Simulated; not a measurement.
Runs of the program on NiO2. It takes space group R-3m (No. 166, trigonal). Conventional cell: a = 2.804 Å, b = 2.804 Å, c = 20.923 Å, α = 90.00°, β = 90.00°, γ = 120.00°. Ni (site symmetry -3m) is surrounded by 6 O at 1.88 Å. O (site symmetry 3m) is surrounded by 3 Ni at 1.88 Å. The cell comes from a database or a generator and needn't be the stable form of this composition.

```csv
level,cutoff (eV),gap on the mesh (eV),pressure (GPa),moment (μB),largest force (eV/Å)
r2SCAN,439,1.78,-4.2,0.00,0.45
PBEsol,439,1.26,-3.8,0.00,0.50
LDA,438,1.21,(a),0.00,0.96
PBE,439,1.33,0.9,0.00,(b)
```

Alike in all rows: task band structure; potentials or basis all-electron LAPW, scalar-relativistic; spin collinear, ferromagnetic start; cell as given; k mesh 11 × 11 × 11; smearing fermi-dirac 0.05 eV; basis error allowed 0.002 eV/atom.

Question: Fill in the values left out.

Answer: (a) -7.7; (b) 0.03.

Caveats: the starting moments weren't kept.

A k mesh can miss the band edges.

Timing: 4 timed runs behind this (inputs of 3 atoms) took 2.5 to 4.3 min of wall time each, on 4 threads of Intel Xeon at 2.5 GHz (Skylake/Cascade Lake). For example: LDA band structure, 2.5 min; r2SCAN band structure, 4.3 min. This isn't a like-for-like benchmark. The hosts were shared, and the program was a development build.
